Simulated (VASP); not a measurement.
# CuO in VASP: single point with PBEsol

Aim: the single point of CuO with PBEsol.

All numbers are computed with VASP 6.6.1; they aren't measurements. Logs are shortened: lines on timing, memory, paths and dates and some standing lists are left out, and cuts for length are marked.

## Step 1: Starting point

The cell holds a slab with vacuum, 24 atoms: a = 2.897 Å, b = 6.552 Å, c = 28.856 Å, α = 90.00°, β = 90.00°, γ = 116.44°.

## Step 2: Single point, PBEsol

INCAR

```
PREC     = Accurate       # precision mode
ENCUT    = 520            # plane-wave cutoff, eV
EDIFF    = 1E-6           # SCF threshold, eV
ISMEAR   = 1              # smearing method
SIGMA    = 0.1            # smearing width, eV
LREAL    = Auto         
LASPH    = T              # aspherical terms in the spheres
NELM     = 80             # most SCF steps
ALGO     = Normal         # electronic algorithm
ISIF     = 2              # what is computed and relaxed
LWAVE    = F              # write WAVECAR
LCHARG   = F              # write CHGCAR
LDIPOL   = T            
IDIPOL   = 3            
DIPOL    = 0.5 0.5 0.500
GGA      = PS             # functional
NBANDS   = 120            # bands
LVHAR    = T            
LVACPOTAV= T            
ICORELEVEL= 1            
LUSENCCL = F
```

KPOINTS

```
Automatic mesh
0
Gamma
  15 7 1
```

POSCAR

```
CuO
1.0
    2.8972471000      0.0000000000      0.0000000000
   -2.9178667700      5.8665739500      0.0000000000
    0.0000000000      0.0000000000     28.8563343400
O Cu
12 12
Direct
    0.9517869200      0.4451752100      0.2599082700
    0.3326387500      0.8232013900      0.3035732200
    0.7132621400      0.2013007400      0.3472119700
    0.0941139800      0.5793269300      0.3908769200
    0.4747373700      0.9574262800      0.4345156800
    0.8555892000      0.3354524600      0.4781806200
    0.2362125900      0.7135518100      0.5218193800
    0.6170644200      0.0915780000      0.5654843200
    0.9976878100      0.4696773500      0.6091230800
    0.3785396500      0.8477035300      0.6527880300
    0.7591630400      0.2258028800      0.6964267800
    0.1400148700      0.6038290700      0.7400917300
    0.6422128400      0.6341883000      0.2817407500
    0.6422128400      0.1341883000      0.2817407500
    0.4036880600      0.3903138400      0.3690444500
    0.4036880600      0.8903138400      0.3690444500
    0.1651632800      0.1464393700      0.4563481500
    0.1651632800      0.6464393700      0.4563481500
    0.9266385100      0.9025649000      0.5436518500
    0.9266385100      0.4025649000      0.5436518500
    0.6881137300      0.6586904400      0.6309555500
    0.6881137300      0.1586904400      0.6309555500
    0.4495889500      0.4148159700      0.7182592500
    0.4495889500      0.9148159700      0.7182592500
```

Potentials or basis: VASP PAW PBE potentials, release 64 (O, Cu).

Launch:

```bash
$ cat potpaw_PBE.64/O/POTCAR potpaw_PBE.64/Cu/POTCAR > POTCAR
$ mpirun -np 1 vasp_std > vasp.out
```

OUTCAR:

```text
PREC = Accurate
   ENCUT = 520
   EDIFF = 1E-6
   ISMEAR = 1
   LREAL = Auto
   LASPH = T
   NELM = 80
   ISIF = 2
   GGA = PS

 ion  position               nearest neighbor table
   1  0.952  0.445  0.260-  13 1.93  13 1.93  14 1.93
   2  0.333  0.823  0.304-  13 1.93  16 1.93  13 1.93  14 1.93
   3  0.713  0.201  0.347-  14 1.93  15 1.93  16 1.93  15 1.93
   4  0.094  0.579  0.391-  15 1.93  18 1.93  15 1.93  16 1.93
   5  0.475  0.957  0.435-  17 1.93  16 1.93  17 1.93  18 1.93
   6  0.856  0.335  0.478-  17 1.93  20 1.93  17 1.93  18 1.93
   7  0.236  0.714  0.522-  19 1.93  18 1.93  19 1.93  20 1.93
   8  0.617  0.092  0.565-  19 1.93  22 1.93  20 1.93  19 1.93
   9  0.998  0.470  0.609-  21 1.93  20 1.93  21 1.93  22 1.93
  10  0.379  0.848  0.653-  24 1.93  21 1.93  21 1.93  22 1.93
  11  0.759  0.226  0.696-  23 1.93  22 1.93  23 1.93  24 1.93
  12  0.140  0.604  0.740-  23 1.93  24 1.93  23 1.93
  13  0.642  0.634  0.282-   2 1.93   1 1.93   2 1.93   1 1.93
  14  0.642  0.134  0.282-   3 1.93   2 1.93   1 1.93
  15  0.404  0.390  0.369-   4 1.93   3 1.93   4 1.93   3 1.93
  16  0.404  0.890  0.369-   5 1.93   2 1.93   4 1.93   3 1.93
  17  0.165  0.146  0.456-   6 1.93   5 1.93   5 1.93   6 1.93
  18  0.165  0.646  0.456-   4 1.93   7 1.93   5 1.93   6 1.93
  19  0.927  0.903  0.544-   7 1.93   8 1.93   8 1.93   7 1.93
  20  0.927  0.403  0.544-   6 1.93   9 1.93   8 1.93   7 1.93
  21  0.688  0.659  0.631-   9 1.93  10 1.93   9 1.93  10 1.93
  22  0.688  0.159  0.631-   8 1.93  11 1.93   9 1.93  10 1.93
  23  0.450  0.415  0.718-  11 1.93  12 1.93  11 1.93  12 1.93
  24  0.450  0.915  0.718-  10 1.93  11 1.93  12 1.93

  LATTYP: Found a simple monoclinic cell.
 ALAT       =     2.8972471000
 B/A-ratio  =     9.9599148240
 C/A-ratio  =     2.0248912102
 COS(beta)  =    -0.0035147503

  Lattice vectors:

 A1 = (   2.8972471000,   0.0000000000,   0.0000000000)
 A2 = (   0.0000000000,   0.0000000000, -28.8563343400)
 A3 = (  -0.0206196700,   5.8665739500,   0.0000000000)

Analysis of symmetry for initial positions (statically):
=====================================================================
 Subroutine PRICEL returns:
 Original cell was already a primitive cell.

 Routine SETGRP: Setting up the symmetry group for a
 simple monoclinic supercell.

 Subroutine GETGRP returns: Found  2 space group operations
 (whereof  1 operations were pure point group operations)
 out of a pool of  4 trial point group operations.

The static configuration has the point symmetry C_1 .
 The point group associated with its full space group is S_2 .

Analysis of symmetry for dynamics (positions and initial velocities):
=====================================================================
 Subroutine PRICEL returns:
 Original cell was already a primitive cell.

 Routine SETGRP: Setting up the symmetry group for a
 simple monoclinic supercell.

 Subroutine GETGRP returns: Found  2 space group operations
 (whereof  1 operations were pure point group operations)
 out of a pool of  4 trial point group operations.

The dynamic configuration has the point symmetry C_1 .
 The point group associated with its full space group is S_2 .

 Subroutine INISYM returns: Found  2 space group operations
 (whereof  1 operations are pure point group operations),
 and found     1 'primitive' translations

----------------------------------------------------------------------------------------

                                     Primitive cell

  volume of cell :     490.4686

  direct lattice vectors                    reciprocal lattice vectors
     2.897247100  0.000000000  0.000000000     0.345155234  0.171670381 -0.000000000
    -2.917866770  5.866573950  0.000000000     0.000000000  0.170457239  0.000000000
     0.000000000  0.000000000 28.856334340     0.000000000 -0.000000000  0.034654436

  length of vectors
     2.897247100  6.552147465 28.856334340     0.385490409  0.170457239  0.034654436

  position of ions in fractional coordinates (direct lattice)
     0.951786920  0.445175210  0.259908270
     0.332638750  0.823201390  0.303573220
     0.713262140  0.201300740  0.347211970
     0.094113980  0.579326930  0.390876920
     0.474737370  0.957426280  0.434515680
     0.855589200  0.335452460  0.478180620
[... 16 lines left out ...]
     0.449588950  0.414815970  0.718259250
     0.449588950  0.914815970  0.718259250

[... 43 lines left out ...]
     0.025699361  0.024351034  0.034654436

  Shift w.r.t. Gamma in fractional coordinates (k-lattice)
     0.000000000  0.000000000  0.000000000

 Subroutine IBZKPT returns following result:
 ===========================================

 Found     53 irreducible k-points:

 Following reciprocal coordinates:
            Coordinates               Weight
  0.000000  0.000000  0.000000      1.000000
  0.066667  0.000000  0.000000      2.000000
  0.133333  0.000000  0.000000      2.000000
  0.200000  0.000000  0.000000      2.000000
  0.266667  0.000000  0.000000      2.000000
  0.333333  0.000000  0.000000      2.000000
[... 16 lines left out ...]
 -0.066667  0.142857  0.000000      2.000000
  0.000000  0.285714  0.000000      2.000000
 [... further k-points ...]
   k-points           NKPTS =     53   k-points in BZ     NKDIM =     53   number of bands    NBANDS=    120
   number of dos      NEDOS =    301   number of ions     NIONS =     24
   total plane-waves  NPLWV = 259200
   dimension x,y,z NGX =    24 NGY =   50 NGZ =  216
   dimension x,y,z NGXF=    48 NGYF=  100 NGZF=  432
   ions per type =              12  12
   NGX,Y,Z   is equivalent  to a cutoff of  13.77, 12.69, 12.44 a.u.
   NGXF,Y,Z  is equivalent  to a cutoff of  27.54, 25.37, 24.89 a.u.
 SYSTEM =  unknown system
   PREC   = accura    normal or accurate (medium, high low for compatibility)
   ISTART =      0    job   : 0-new  1-cont  2-samecut
   ICHARG =      2    charge: 1-file 2-atom 10-const
   ISPIN  =      1    spin polarized calculation?
   LNONCOLLINEAR =      F non collinear calculations
   LSORBIT =      F    spin-orbit coupling
   LASPH  =      T    aspherical Exc in radial PAW
   ENCUT  =  520.0 eV  38.22 Ry    6.18 a.u.   5.39 12.18 53.65*2*pi/ulx,y,z
   NELM   =     80;   NELMIN=  2; NELMDL= -5     # of ELM steps
   EDIFF  = 0.1E-05   stopping-criterion for ELM
   LREAL  =      T    real-space projection
   EDIFFG = 0.1E-04   stopping-criterion for IOM
   NSW    =      0    number of steps for IOM
[... 5 lines left out ...]
   TEBEG  =    0.0;   TEEND  =   0.0 temperature during run
   PSTRESS=    0.0 pullay stress
   NELECT =     204.0000    total number of electrons
   NUPDOWN=      -1.0000    fix difference up-down
   EMIN   =  10.00;   EMAX   =-10.00  energy-range for DOS
   EFERMI =   0.00;   METHOD = LEGACY
   ISMEAR =     1;   SIGMA  =   0.10  broadening in eV -4-tet -1-fermi 0-gaus
   EFERMI_NEDOS =   21; number of points for ismear=-14 and -15
   IALGO  =     38    algorithm
   IMIX   =      4    mixing-type and parameters
     AMIX     =   0.40;   BMIX     =  1.00
     AMIX_MAG =   1.60;   BMIX_MAG =  1.00
  volume/ion in A,a.u.               =      20.44       137.91
  Fermi-wavevector in a.u.,A,eV,Ry     =   1.222028  2.309298 20.318292  1.493352
  Thomas-Fermi vector in A             =   2.357189
   LORBIT       =      0    0 simple, 1 ext, 2 COOP (PROOUT), +10 PAW based schemes
   GGA     = PS    functional components
   LHFCALC =     F    Hartree Fock is set to
   AEXX    =    0.0000 exact exchange contribution
   IVDW    =     0    specifies the selected vdW correction
   LEPSILON=     F    determine dielectric tensor
   LRPA    =     F    only Hartree local field effects (RPA)
 non-spin polarized calculation
 Methfessel and Paxton  Order N= 1 SIGMA  =   0.10
  energy-cutoff  :      520.00
  volume of cell :      490.47
 maximum number of plane-waves:     13280
 NGX is ok and might be reduce to    24
   NGX = 11   NGY = 25   NGZ =107

 dipolmoment           0.000000      0.000000      0.000000 electrons x Angstroem

 number of electron     203.9999977 magnetization

 dipolmoment           0.000000      0.000000     -0.000009 electrons x Angstroem

 Free energy of the ion-electron system (eV)
  ---------------------------------------------------
  ext. energy  EPLUGINS =         0.00000000
  ---------------------------------------------------
  free energy    TOTEN  =      -126.88634701 eV

  energy without entropy =     -126.88672258  energy(sigma->0) =     -126.88647220

 the core state eigenenergies are
   1-  1s   -506.3580
   2-  1s   -507.2608
   3-  1s   -507.0951
   4-  1s   -507.2121
   5-  1s   -507.2104
   6-  1s   -507.2208
   7-  1s   -507.2208
   8-  1s   -507.2105
   9-  1s   -507.2121
  10-  1s   -507.0952
  11-  1s   -507.2609
  12-  1s   -506.3581
  13-  1s  -8849.2228  2s  -1061.5134  2p   -915.9776  3s   -112.9729  3p    -70.3164
[... 19 lines left out ...]
  23-  1s  -8849.2228  2s  -1061.5135  2p   -915.9776  3s   -112.9730  3p    -70.3165

  24-  1s  -8848.3148  2s  -1060.5654  2p   -915.0298  3s   -112.2789  3p    -69.6475

 E-fermi :  -0.0011     XC(G=0):  -6.6478

 val. band max:       -0.0020176526   @ k =  -0.2000   0.1429   0.0000
 cond. band min:       0.0039435307   @ k =   0.4667   0.1429   0.0000
 fundamental gap:      0.0059611832
 Fermi energy:        -0.0010584186

 k-point     1 :       0.0000    0.0000    0.0000
  band No.  band energies     occupation
      1     -19.9847      2.00000
      2     -19.7894      2.00000
      3     -19.5469      2.00000
      4     -19.3136      2.00000
      5     -19.1024      2.00000
      6     -19.0653      2.00000
[... 2797 lines left out ...]
    113       3.9924      0.00000
    114       4.2653      0.00000

 [... further k-points ...]

 [bands above 114 left out]

------------------------ aborting loop because EDIFF is reached ----------------------------------------

  FORCE on cell =-STRESS in cart. coord.  units (eV):
  Direction    XX          YY          ZZ          XY          YZ          ZX
  --------------------------------------------------------------------------------------
  -------------------------------------------------------------------------------------
  Total       -6.6561375    -10.2662132      1.3968711      0.0652958      1.0169892     -0.0490005
  in kB      -21.7431079    -33.5358729      4.5630547      0.2132970      3.3221228     -0.1600662
  external PRESSURE =     -16.9053087 kB  Pullay stress =       0.0000000 kB

 VOLUME and BASIS-vectors are now :
 -----------------------------------------------------------------------------
  energy-cutoff  :      520.00
  volume of cell :      490.47
      direct lattice vectors                 reciprocal lattice vectors
     2.897247100  0.000000000  0.000000000     0.345155234  0.171670381 -0.000000000
    -2.917866770  5.866573950  0.000000000     0.000000000  0.170457239  0.000000000
     0.000000000  0.000000000 28.856334340     0.000000000 -0.000000000  0.034654436

 POSITION                                       TOTAL-FORCE (eV/Angst)
 -----------------------------------------------------------------------------------
      1.45860      2.61165      7.50000         0.008346     -0.271558      0.676551
     -1.43826      4.82937      8.76001        -0.006330      0.245308     -0.583578
      1.47913      1.18095     10.01926         0.007437      0.179097      0.819203
     -1.41773      3.39866     11.27928        -0.000625      0.042054     -0.055124
     -1.41821      5.61681     12.53853         0.002106     -0.037486     -0.028659
      1.50005      1.96796     13.79854        -0.002950      0.004395      0.005430
[... 16 lines left out ...]
      0.09219      2.43355     20.72633        -0.000764      1.064677      0.425483
     -1.36674      5.36684     20.72633         0.005266     -0.931702      0.507399
 -----------------------------------------------------------------------------------
    total drift:                               -0.000135      0.000112     -0.001202

  FREE ENERGIE OF THE ION-ELECTRON SYSTEM (eV)
  ---------------------------------------------------
  free  energy   TOTEN  =      -126.8863470090 eV

  energy  without entropy=     -126.8867225820  energy(sigma->0) =     -126.88647220

 vacuum level on the upper side and lower side of the slab         5.597         5.597
```

It took 41 min on 1 × NVIDIA H100 80GB with 1 thread of AMD EPYC 7R13 (Zen 3), shared host; peak memory 2.7 GiB.

Results:

```
Free energy                     : -126.8863 eV
Largest force                   : 1.147 eV/Å
Band gap on the k mesh          : none (metal or under the smearing width)
Work function of the upper face : 5.60 eV
Work function of the lower face : 5.60 eV
```

Forces in eV/Å, atoms in the order of the input:
```
O    0.008 -0.272  0.677
O   -0.006  0.245 -0.584
O    0.007  0.179  0.819
O   -0.001  0.042 -0.055
O    0.002 -0.037 -0.029
O   -0.003  0.004  0.005
O    0.003 -0.004 -0.005
O   -0.002  0.037  0.029
O    0.001 -0.042  0.055
O   -0.007 -0.179 -0.819
O    0.006 -0.245  0.584
O   -0.008  0.272 -0.677
Cu   0.001 -1.065 -0.425
Cu  -0.005  0.932 -0.507
Cu  -0.002 -0.195  0.079
Cu  -0.001  0.200 -0.050
Cu   0.000 -0.007  0.026
Cu   0.000 -0.044  0.062
Cu   0.000  0.007 -0.026
Cu   0.000  0.044 -0.062
Cu   0.002  0.195 -0.079
Cu   0.001 -0.200  0.050
Cu  -0.001  1.065  0.425
Cu   0.005 -0.932  0.507
```

Levels at points of the mesh, in eV from the Fermi level:
```
           k point  band 99  band 100  band 101  band 102  band 103  band 104  band 105  band 106
(0.00, 0.00, 0.00)    -0.28     -0.23      0.12      0.48      0.55      0.55      0.65      0.65
```

Core levels (eV, on the scale of the bands):
| atom | levels |
| --- | --- |
| 1 O | 1s -506.4 |
| 2 O | 1s -507.3 |
| 3 O | 1s -507.1 |
| 4 O | 1s -507.2 |
| 5 O | 1s -507.2 |
| 6 O | 1s -507.2 |

Caveat: the PAW data sets were made with another functional, which shifts forces and pressure a little; the run has no spin polarisation; semilocal functionals often make such compounds metallic where correlation or magnetic order opens a gap, which also shifts bond lengths.
